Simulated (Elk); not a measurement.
Runs of Elk 11.2.3 (patched build) on MgSe. The structure is cubic, space group Fm-3m (No. 225). Conventional cell: a = 5.451 Å, b = 5.451 Å, c = 5.451 Å, α = 90.00°, β = 90.00°, γ = 90.00°. Around Se (site symmetry m-3m) lie 6 Mg at 2.73 Å. Around Mg (site symmetry m-3m) lie 6 Se at 2.73 Å. 

```tsv
task	level	potentials or basis	band path	tasks	muffin-tin radii	gmaxvr	lmaxapw	rgkmax	gap on the mesh (eV)
band structure	PBEsol	APW+lo	G-X-W-K-G-L-U-W-L-K	[0, 21]	Se 2.4, Mg 2.2 bohr	14	9	8	(a)
single point	PBE	APW+lo	-	[0]	Mg 2.2, Se 2.4 bohr	14	9	8	1.82
single point	PBEsol	APW+lo converged	-	[0, 33, 43, 53]	Se 2.4, Mg 2.2 bohr	20	10	10	1.77
single point	PBE	APW+lo converged	-	[0, 33, 43, 53]	Mg 2.2, Se 2.4 bohr	20	10	10	1.82
```

Alike in all rows: no spin polarisation; cell as given; k mesh 8 × 8 × 8; smearing fermi-dirac 0.05 eV.

Fill in the values left out.

(a) 1.78.

A k mesh can miss the band edges, and the runs leave out spin-orbit coupling on Se.

Not every run made on this cell is shown here.

Cost: 4 timed runs behind this (inputs of 2 atoms) took 7.5 to 32 s of wall time each, on 4 threads of various AMD EPYC, Arm Neoverse and Intel Xeon processors. The hosts were shared, so the times are rough.
